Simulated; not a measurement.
**BaO2: the effect of exact exchange**

BaO2:

```
CELL_PARAMETERS angstrom
-1.90080 1.90080 3.38930
1.90080 -1.90080 3.38930
1.90080 1.90080 -3.38930
ATOMIC_POSITIONS crystal
Ba 0.00000 0.00000 0.00000
O 0.60930 0.60930 0.00000
O 0.39070 0.39070 0.00000
```

Alike in all runs:

| Property | Result |
| --- | --- |
| Program | unnamed code |
| Task | single point |
| Functional | HSE06 form with a typed share of exact exchange |
| Potentials or basis | built-in PAW |
| Cutoff | 420 eV (not typed: the program's choice for these potentials) |
| k mesh | 5 × 5 × 5 |
| Occupations | fermi-dirac, width 0.05 eV |
| Spin | no spin polarisation |

Q: One run gave: gap on the mesh 3.03 eV; pressure 1.8 GPa; largest force 0.23 eV/Å. Which exact exchange did it use?
A. 0.05
B. 0.15
C. 0.1
D. 0.2

A: C.

```tsv
exact exchange	gap on the mesh (eV)	pressure (GPa)	largest force (eV/Å)
0.05	2.72	2.3	0.08
0.1	3.03	1.8	0.23
0.15	3.35	1.2	0.38
0.2	3.67	0.7	0.53
```

Caveats: all runs use coarse meshes; odd divisions of the mesh miss points on the zone boundary, where band edges often lie, so the gap on the mesh can be too wide; spin-orbit coupling is left out, which moves the levels of the heavy elements; the PAW data sets come from PBE, with cores solved anew for the run's functional, which leaves a small shift of forces and pressure; the thresholds are loose for stress.

A k mesh can miss the band edges.

Cost: 4 timed runs behind this (inputs of 3 atoms) took 32 to 39 s of wall time each, on 2 threads of Intel Xeon Platinum 8259CL (Skylake/Cascade Lake). Launch command: `dft run input.yaml --threads 2 --pin off --max-ram 5632MiB --backend cpu --events-out ev --progress --plain --runs-dir out`. The hosts were shared with other jobs. The program was a development build.
